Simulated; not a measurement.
Here are 2 structures of Li₃As, each relaxed with r2SCAN. Computed values for non-magnetic cells; some structures come from databases, others from prototypes and may be hypothetical.

BiF3 type:
```
Li As
1.0
     0.00000    3.05386    3.05386
     3.05386    0.00000    3.05386
     3.05386    3.05386    0.00000
Li As
3 1
Direct
  0.25000 0.25000 0.25000
  0.75000 0.75000 0.75000
  0.50000 0.50000 0.50000
  0.00000 0.00000 0.00000
```

database P6_3/mmc (8 atoms):
```
Li As
1.0
     4.35244    0.00000    0.00000
    -2.17622    3.76932    0.00000
     0.00000    0.00000    7.77299
Li As
6 2
Direct
  0.00000 0.00000 0.25000
  0.00000 0.00000 0.75000
  0.33333 0.66667 0.58471
  0.66667 0.33333 0.08471
  0.66667 0.33333 0.41529
  0.33333 0.66667 0.91529
  0.33333 0.66667 0.25000
  0.66667 0.33333 0.75000
```

Question: Which is lowest in energy with r2SCAN, and by how much?

Answer: Among these cells the lowest with r2SCAN is database P6_3/mmc (8 atoms), 32 meV an atom below the next, BiF3 type. Other structures, not computed here, could lie lower.

Question: Does the order change among the functionals that relaxed these cells?

Answer: Not for the lowest cell. PBEsol, LDA, PBE agree on the lowest cell. PBEsol: BiF3 type 13, database P6_3/mmc (8 atoms) 0 meV an atom. LDA: BiF3 type 11, database P6_3/mmc (8 atoms) 0 meV an atom.

Question: What gaps does HSE06 give on these cells?

Answer: BiF3 type: 1.77 i (K–Γ (0.82) → X); database P6_3/mmc (8 atoms): 1.17 i (Γ → K) (eV; d direct, i indirect).

Question: What gaps does PBE give on these cells?

Answer: BiF3 type: 1.18 i (K–Γ (0.80) → X); database P6_3/mmc (8 atoms): 0.64 i (Γ → K) (eV; d direct, i indirect).

The runs are scalar-relativistic, without spin-orbit coupling.

Where an edge lies off the special points, it is a point of the mesh or the k point where a search put PBE's edge or least direct gap, reused for the other functionals, whose own edges may lie a little apart.

The meshes of the hybrids are coarse, so their gaps aren't converged to the digits shown.

Timing: 18 timed runs behind this (inputs of 4 to 8 atoms) needed 1.5 s to 2.1 min of wall time each (median 13 s), on 2 threads of AMD EPYC 7R13 (Zen 3) or Arm Neoverse V1, plus one NVIDIA H100 GPU for 2 of the runs. Of these: PBEsol relaxation (2 runs), 1.6 to 12 s each on 2 threads; PBE band structure (2 runs), 1.5 to 14 s each on 2 threads; r2SCAN single point (2 runs), 3 to 16 s each on 2 threads; HSE06 single point (2 runs), 75 to 87 s each on 2 threads, plus one NVIDIA H100 GPU for one of the runs. The times give a sense of scale, and aren't a controlled comparison. The hosts were shared, so the times are rough. The program was a development build.
